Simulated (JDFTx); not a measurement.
# NiHg (P4/mmm) in JDFTx: reference runs

Aim: a first look at NiHg with PBE, on the cell as given.

Program: JDFTx 1.7.0 (patched build). These are calculated values, not measurements. Logs are shortened: lines on timing, memory, paths and dates and some standing lists are left out, and cuts for length are marked. The log counts tension as positive stress, the text compression.

## (1) The structure

Symmetry: P4/mmm, No. 123, tetragonal system. Conventional cell: a = 2.984 Å, b = 2.984 Å, c = 3.140 Å, α = 90.00°, β = 90.00°, γ = 90.00°. Hg (site symmetry 4/mmm) has 8 Ni at 2.63 Å and 4 Hg at 2.98 Å as nearest neighbours. Ni (site symmetry 4/mmm) has 8 Hg at 2.63 Å and 4 Ni at 2.98 Å as nearest neighbours.

## (2) Single point, PBE, collinear spin, ferromagnetic start

Contents of NiHg.in:

```
lattice \
    5.6389250238     0.0000000000     0.0000000000 \
    0.0000000000     5.6389250238     0.0000000000 \
    0.0000000000     0.0000000000     5.9337400313
coords-type Lattice
ion Hg     0.0000000000     0.0000000000     0.0000000000 1
ion Ni     0.5000000000     0.5000000000     0.5000000000 1

ion-species pseudo/Hg.upf
ion-species pseudo/Ni.upf
elec-cutoff 49 392
elec-ex-corr gga-PBE
kpoint-folding 9 9 9
elec-smearing Fermi 0.0018374661
elec-n-bands 27
spintype z-spin
initial-magnetic-moments Ni 1
elec-initial-magnetization 1 no
electronic-SCF nIterations 100 energyDiffThreshold 1e-09
electronic-minimize nIterations 30 energyDiffThreshold 1e-7
converge-empty-states yes
forces-output-coords Cartesian

dump-name run.$VAR
dump End Ecomponents EigStats BandEigs Kpoints Forces Stress
```

Potentials or basis: PseudoDojo-SR-PBE-0.5-standard.

The run is started by

```console
> jdftx -c 1 -i NiHg.in -o NiHg.out
```

What it wrote:

```text
*************** JDFTx 1.7.0 (patched build) ***************

Input parsed successfully to the following command list (including defaults):
[... the input with its defaults ...]

---------- Setting up symmetries ----------

Found 16 point-group symmetries of the bravais lattice
Found 16 space-group symmetries with basis
Applied RMS atom displacement 0 bohrs to make symmetries exact.

---------- Initializing the Grid ----------
R =
[      5.63893            0            0  ]
[            0      5.63893            0  ]
[            0            0      5.93374  ]
unit cell volume = 188.678
G =
[    1.11425          0          0  ]
[          0    1.11425          0  ]
[          0          0    1.05889  ]
Minimum fftbox size, Smin = [  52  52  56  ]
Chosen fftbox size, S = [  54  54  56  ]

---------- Initializing tighter grid for wavefunction operations ----------
R =
[      5.63893            0            0  ]
[            0      5.63893            0  ]
[            0            0      5.93374  ]
unit cell volume = 188.678
G =
[    1.11425          0          0  ]
[          0    1.11425          0  ]
[          0          0    1.05889  ]
Minimum fftbox size, Smin = [  36  36  40  ]
Chosen fftbox size, S = [  36  36  40  ]

---------- Exchange Correlation functional ----------
Initalized PBE GGA exchange.
Initalized PBE GGA correlation.

---------- Setting up pseudopotentials ----------
Width of ionic core gaussian charges (only for fluid interactions / plotting) set to 0

Reading pseudopotential file 'pseudo/Hg.upf':
  'Hg' pseudopotential, 'PBE' functional
  Generated using ONCVPSP code by D. R. Hamann
  20 valence electrons, 4 orbitals, 7 projectors, 1001 radial grid points, with lMax = 3
    5S    l: 0   occupation:  2.0   eigenvalue: -4.343127
    5P    l: 1   occupation:  6.0   eigenvalue: -2.444413
    5D    l: 2   occupation: 10.0   eigenvalue: -0.362364
    6S    l: 0   occupation:  2.0   eigenvalue: -0.250516
  Core radius for overlap checks: 1.57 bohrs.

Reading pseudopotential file 'pseudo/Ni.upf':
  'Ni' pseudopotential, 'PBE' functional
  Generated using ONCVPSP code by D. R. Hamann
  18 valence electrons, 4 orbitals, 6 projectors, 1001 radial grid points, with lMax = 2
    3S    l: 0   occupation:  2.0   eigenvalue: -4.081355
    3P    l: 1   occupation:  6.0   eigenvalue: -2.623460
    3D    l: 2   occupation:  8.0   eigenvalue: -0.326118
    4S    l: 0   occupation:  2.0   eigenvalue: -0.207378
  Core radius for overlap checks: 1.60 bohrs.

Initialized 2 species with 2 total atoms.

Folded 1 k-points by 9x9x9 to 729 k-points.

---------- Setting up k-points, bands, fillings ----------
Reduced to 75 k-points under symmetry.
Computing the number of bands and number of electrons
Calculating initial fillings.
nElectrons:  38.000000   nBands: 27   nStates: 150

----- Setting up reduced wavefunction bases (one per k-point) -----
average nbasis = 3090.641 , ideal nbasis = 3091.073

---------- Setting up ewald sum ----------
Optimum gaussian width for ewald sums = 2.038507 bohr.
Real space sum over 1331 unit cells with max indices [  5  5  5  ]
Reciprocal space sum over 2197 terms with max indices [  6  6  6  ]

---------- Allocating electronic variables ----------
Initializing wave functions:  linear combination of atomic orbitals
Note: number of bands (27) exceeds available atomic orbitals (20)
Hg pseudo-atom occupations:   s ( 2 2 )  p ( 6 )  d ( 10 )
Ni (M=1) pseudo-atom majority spin occupations:   s ( 1 0.5 )  p ( 3 )  d ( 5 )
Ni (M=1) pseudo-atom minority spin occupations:   s ( 1 0 )  p ( 3 )  d ( 4.5 )
	FillingsUpdate:  mu: +1.422999117  nElectrons: 38.000000  magneticMoment: [ Abs: 0.08769  Tot: -0.02392 ]
LCAOMinimize: Iter:   0  F: -309.3165547278733811  |grad|_K:  2.080e-02  alpha:  1.000e+00
	FillingsUpdate:  mu: +1.313733707  nElectrons: 38.000000  magneticMoment: [ Abs: 0.03459  Tot: +0.03173 ]
LCAOMinimize: Iter:   1  F: -318.9221658259927494  |grad|_K:  3.742e-03  alpha:  4.064e-01  linmin: -4.789e-02  cgtest: -6.928e-01
	FillingsUpdate:  mu: +1.300433369  nElectrons: 38.000000  magneticMoment: [ Abs: 0.01762  Tot: +0.01418 ]
[... 37 lines of inner loops ...]
LCAOMinimize: Iter:  17  F: -320.1807723466831135  |grad|_K:  2.395e-06  alpha:  3.731e-01  linmin:  1.347e-04  cgtest:  2.475e-02
	FillingsUpdate:  mu: +0.789886768  nElectrons: 38.000000  magneticMoment: [ Abs: 0.03219  Tot: -0.02347 ]
LCAOMinimize: Iter:  18  F: -320.1807724591122906  |grad|_K:  1.200e-06  alpha:  3.586e-01  linmin:  4.890e-05  cgtest: -3.891e-03
LCAOMinimize: Converged (|Delta F|<1.000000e-06 for 2 iters).

-------- Electronic minimization -----------
Will mix electronic density at each iteration.
	FillingsUpdate:  mu: +0.789886768  nElectrons: 38.000000  magneticMoment: [ Abs: 0.03219  Tot: -0.02347 ]
	FillingsUpdate:  mu: +0.785865871  nElectrons: 38.000000  magneticMoment: [ Abs: 0.03219  Tot: -0.02347 ]
SCF: Cycle:  0   F: -320.203342814547739   dF: -2.257e-02   |Residual|: 1.617e-01   |deigs|: 6.545e-02
	FillingsUpdate:  mu: +0.744887298  nElectrons: 38.000000  magneticMoment: [ Abs: 0.02249  Tot: -0.01977 ]
SCF: Cycle:  1   F: -320.175980583869659   dF: +2.736e-02   |Residual|: 1.713e-01   |deigs|: 3.367e-02
	FillingsUpdate:  mu: +0.771355197  nElectrons: 38.000000  magneticMoment: [ Abs: 0.01617  Tot: -0.01357 ]
SCF: Cycle:  2   F: -320.228014256356460   dF: -5.203e-02   |Residual|: 3.159e-02   |deigs|: 2.073e-02
	FillingsUpdate:  mu: +0.769841955  nElectrons: 38.000000  magneticMoment: [ Abs: 0.00542  Tot: -0.00329 ]
SCF: Cycle:  3   F: -320.228500713829931   dF: -4.865e-04   |Residual|: 8.087e-03   |deigs|: 1.952e-03
	FillingsUpdate:  mu: +0.769173620  nElectrons: 38.000000  magneticMoment: [ Abs: 0.00051  Tot: -0.00032 ]
SCF: Cycle:  4   F: -320.228544773314809   dF: -4.406e-05   |Residual|: 1.647e-03   |deigs|: 6.697e-04
	FillingsUpdate:  mu: +0.769241270  nElectrons: 38.000000  magneticMoment: [ Abs: 0.00063  Tot: -0.00010 ]
SCF: Cycle:  5   F: -320.228545862505598   dF: -1.089e-06   |Residual|: 2.986e-04   |deigs|: 1.233e-04
	FillingsUpdate:  mu: +0.769249371  nElectrons: 38.000000  magneticMoment: [ Abs: 0.00019  Tot: +0.00002 ]
SCF: Cycle:  6   F: -320.228546007929367   dF: -1.454e-07   |Residual|: 1.337e-04   |deigs|: 3.674e-05
	FillingsUpdate:  mu: +0.769254351  nElectrons: 38.000000  magneticMoment: [ Abs: 0.00009  Tot: -0.00003 ]
SCF: Cycle:  7   F: -320.228546053844582   dF: -4.592e-08   |Residual|: 7.266e-05   |deigs|: 3.331e-05
	FillingsUpdate:  mu: +0.769258468  nElectrons: 38.000000  magneticMoment: [ Abs: 0.00006  Tot: -0.00004 ]
SCF: Cycle:  8   F: -320.228546065812054   dF: -1.197e-08   |Residual|: 1.645e-05   |deigs|: 3.955e-05
	FillingsUpdate:  mu: +0.769258237  nElectrons: 38.000000  magneticMoment: [ Abs: 0.00003  Tot: -0.00001 ]
SCF: Cycle:  9   F: -320.228546068894389   dF: -3.082e-09   |Residual|: 1.615e-05   |deigs|: 3.677e-05
	FillingsUpdate:  mu: +0.769259153  nElectrons: 38.000000  magneticMoment: [ Abs: 0.00001  Tot: -0.00000 ]
SCF: Cycle: 10   F: -320.228546069876813   dF: -9.824e-10   |Residual|: 8.590e-06   |deigs|: 3.708e-05
	FillingsUpdate:  mu: +0.769259764  nElectrons: 38.000000  magneticMoment: [ Abs: 0.00000  Tot: -0.00000 ]
SCF: Cycle: 11   F: -320.228546070153186   dF: -2.764e-10   |Residual|: 8.050e-07   |deigs|: 4.280e-05
SCF: Converged (|Delta E|<1.000000e-09 for 2 iters).

Setting wave functions to eigenvectors of Hamiltonian
Converging empty states (this may take a while): |deigs|: 2.418e-04

# Stress tensor in Cartesian coordinates [Eh/a0^3]:
[ -0.000629618            0            0  ]
[            0 -0.000629618            0  ]
[            0            0 -0.000583096  ]

# Ionic positions in lattice coordinates:
ion Hg   0.000000000000000   0.000000000000000   0.000000000000000 1
ion Ni   0.500000000000000   0.500000000000000   0.500000000000000 1

# Forces in Cartesian coordinates:
force Hg   0.000000000000000   0.000000000000000   0.000000000000000 1
force Ni  -0.000000000000000   0.000000000000000   0.000000000000000 1

# Energy components:
   Eewald =     -229.4028235613974687
       EH =       79.6879038338387744
     Eloc =     -242.1019694502514028
      Enl =      -20.4908114692627343
      Exc =      -49.1584182612917076
 Exc_core =       14.1614755052472425
       KE =      127.0764574891530998
-------------------------------------
     Etot =     -320.2281859139642393
       TS =        0.0003601561889547
-------------------------------------
        F =     -320.2285460701531861

IonicMinimize: Iter:   0  F: -320.228546070153186  |grad|_K:  0.000e+00
IonicMinimize: Converged (|grad|_K<1.000000e-04).

#--- Lowdin population analysis ---
# oxidation-state Hg +0.749
# magnetic-moments Hg -0.000
# oxidation-state Ni -0.085
# magnetic-moments Ni -0.000

Dumping 'run.eigStats' ...
	eMin: -3.484633 at state 0 ( [ +0.000000 +0.000000 +0.000000 ] spin 1 )
	HOMO: +0.769141 at state 65 ( [ +0.333333 +0.444444 +0.000000 ] spin 1 )
	mu  : +0.769260
	LUMO: +0.771668 at state 129 ( [ +0.222222 +0.333333 +0.444444 ] spin -1 )
	eMax: +1.742235 at state 149 ( [ +0.444444 +0.444444 +0.444444 ] spin -1 )
	HOMO-LUMO gap: +0.002526
	Optical gap  : +0.016750 at state 44 ( [ +0.111111 +0.444444 +0.444444 ] spin 1 )
Done!
```

Run time: 7.9 min. Hardware: 1 thread of Arm Neoverse V2, shared host; peak memory 0.55 GiB.

Results:

```yaml
Free_energy: -8713.8627 eV
Pressure: 18.1 GPa
Band_gap_on_the_k_mesh: none (metal or under the smearing width)
Net_moment: 0.00 μB per cell
Absolute_moment: 0.00 μB per cell
```

Levels at points of the mesh, in eV from the Fermi level:
Spin up:
| k point | band 16 | band 17 | band 18 | band 19 | band 20 | band 21 | band 22 | band 23 |
| --- | --- | --- | --- | --- | --- | --- | --- | --- |
| (0.00, 0.00, 0.00) | -1.55 | -0.78 | -0.78 | -0.77 | 5.21 | 6.88 | 6.88 | 11.74 |
Spin down:
```csv
k point,band 16,band 17,band 18,band 19,band 20,band 21,band 22,band 23
"(0.00, 0.00, 0.00)",-1.55,-0.78,-0.78,-0.77,5.21,6.88,6.88,11.74
```

Caveat: so large a pressure means that the cell lies far from this level's equilibrium, or that cutoff or potentials fall short. Spin-orbit coupling is left out, which matters for the levels of Hg.
